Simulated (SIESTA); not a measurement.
# CuO (Tenorite) in SIESTA: the effect of functional

Crystal: CuO (Tenorite).

```xyz
4
Lattice="2.3418 -1.7113 0.0000 2.3418 1.7113 0.0000 -0.8500 0.0000 5.0579" Properties=species:S:1:pos:R:3 pbc="T T T"
Cu    0.7459   -0.8557    2.5289
Cu    1.1709    0.8557    0.0000
O     1.7043    0.2793    3.7934
O     2.1293   -0.2793    1.2645
```

Alike in all runs:

```yaml
Program: SIESTA 5.4.2
Task: band structure
Basis: DZP (energy shift 0.003 Ry; two zetas on semicore shells)
Grid_cutoff: 800 Ry
Energy_shift: 0.003 Ry
k_mesh: 10 × 10 × 5
Occupations: fermi-dirac, width 0.05 eV
Spin: no spin polarisation
```

Q: One run gave: pressure -1.3 GPa; largest force 0.22 eV/Å. Which functional did it use?
A. AM05
B. vdW-DF-cx
C. BLYP

A: A.

| functional | potentials or basis | pressure (GPa) | largest force (eV/Å) |
| --- | --- | --- | --- |
| AM05 | PseudoDojo 0.4 standard (PBEsol files) | -1.3 | 0.22 |
| BLYP | PseudoDojo 0.4 standard (PBE files) | 13.6 | 0.08 |
| vdW-DF-cx | PseudoDojo 0.4 standard (PBE files) | 0.9 | 0.14 |

Caveats: short orbitals over semicore shells can move pressures by several GPa; the potentials were made for another functional, which shifts forces and pressure; the basis of atomic orbitals isn't converged, which shifts pressures, moduli and gaps; the run has no spin polarisation.

Wall time of the runs with 4 atoms in the input: AM05 band structure, 2.2 min; BLYP band structure, 2.5 min; vdW-DF-cx band structure, 3.5 min. They ran on one thread of Intel Xeon at 2.5 GHz (Skylake/Cascade Lake). Launch command: `siesta < CuO.fdf > CuO.out 2>&1`. Each time covers all that its run computed. The hosts were shared with other jobs.
